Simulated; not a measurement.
Before relaxation, 1 BCl3 a cell, flat, over a top N site (NbN, Fm-3m (No. 225), (1 1 1) face):

```xyz
28
Lattice="6.2530 0.0000 0.0000 -3.1265 5.4153 0.0000 0.0000 0.0000 24.3819" Properties=species:S:1:pos:R:3 pbc="T T T"
Nb    0.0000    1.8051    8.0000
Nb   -1.5633    4.5127    8.0000
Nb    3.1265    1.8051    8.0000
Nb    1.5633    4.5127    8.0000
N     1.5633    0.9025    9.2764
N     0.0000    3.6102    9.2764
N     4.6898    0.9025    9.2764
N     3.1265    3.6102    9.2764
Nb    1.5633    2.7076   10.5528
Nb    3.1265    0.0000   10.5528
Nb   -1.5633    2.7076   10.5528
Nb    0.0000    0.0000   10.5528
N     3.1265    1.8051   11.8117
N     1.5633    4.5127   11.8117
N     0.0000    1.8051   11.8117
N    -1.5633    4.5127   11.8117
Nb    3.1265    3.6102   13.2336
Nb    4.6898    0.9025   13.2336
Nb    0.0000    3.6102   13.2336
Nb    1.5633    0.9025   13.2336
N    -1.5633    2.7076   14.1253
N     0.0000    0.0000   14.1253
N     1.5633    2.7076   14.1253
N     3.1265    0.0000   14.1253
B    -1.5633    2.7076   16.7853
Cl   -2.6138    4.1072   16.7853
Cl    0.1740    2.9176   16.7853
Cl   -2.2500    1.0981   16.7853
```

These are results of DFT PBE, scalar-relativistic, plane waves, PAW, not measurements. Settings: cutoff 420 eV, Γ-centred mesh 4×4×1 on the computed 28-atom cell, Gaussian smearing of 0.10 eV; no spin polarisation. The cell repeats along c with a dipole correction in the vacuum.

Atoms 1, 2, 3, 4, 5, 6, 7, 8, 9, 10, 11, 12 (counted from 1) are held. The cell is fixed. Force threshold 0.04 eV/Å.

```tsv
step	E − E_final (eV)	largest force (eV/Å)
1	0.761	0.508
2	0.678	1.290
3	0.518	0.868
4	0.440	0.353
5	0.383	0.485
6	0.344	0.399
7	0.314	0.080
8	0.310	0.089
9	0.310	0.080
10	0.448	1.438
11	0.298	0.350
12	0.295	0.556
13	0.273	0.676
14	0.297	0.655
15	0.214	0.262
16	0.205	0.108
17	0.186	0.128
18	0.715	1.499
19	0.223	0.468
20	0.182	0.219
21	0.179	0.105
22	0.177	0.142
23	0.169	0.381
24	0.163	0.372
25	0.102	0.619
26	0.114	0.865
27	0.079	0.705
28	0.058	0.431
29	0.034	0.333
30	0.029	0.230
```

(1) What is the final structure?

The end is the local minimum or symmetric point that this start leads to. The slab is only 6.4 Å thick, so the energy isn't converged with thickness.

Results:

(1)
```xyz
28
Lattice="6.2530 0.0000 0.0000 -3.1265 5.4153 0.0000 0.0000 0.0000 24.3819" Properties=species:S:1:pos:R:3 pbc="T T T"
Nb    0.0000    1.8051    8.0000
Nb   -1.5633    4.5127    8.0000
Nb    3.1265    1.8051    8.0000
Nb    1.5633    4.5127    8.0000
N     1.5633    0.9025    9.2764
N     0.0000    3.6102    9.2764
N     4.6898    0.9025    9.2764
N     3.1265    3.6102    9.2764
Nb    1.5633    2.7076   10.5528
Nb    3.1265    0.0000   10.5528
Nb   -1.5633    2.7076   10.5528
Nb    0.0000    0.0000   10.5528
N     3.0571    1.8344   11.7990
N     1.5523    4.4022   11.7936
N     0.0956    1.8686   11.7953
N    -1.5435    4.5086   11.8125
Nb    3.2729    3.5471   13.2816
Nb    4.7547    0.8709   12.8840
Nb    0.1422    3.5347   13.4046
Nb    1.6830    0.8158   13.3193
N    -1.4738    2.7031   14.1313
N     0.0786   -0.0468   14.0492
N     1.6580    2.6583   14.1916
N     3.1798   -0.0692   14.1349
B    -1.6616    2.6418   18.0756
Cl   -2.5309    4.1563   18.0233
Cl    0.0864    2.6439   18.0717
Cl   -2.5295    1.1284   18.1288
```

Cost: 1 run of about 64 core-minutes, on Intel Xeon 6975P-C (Granite Rapids) (shared hosts).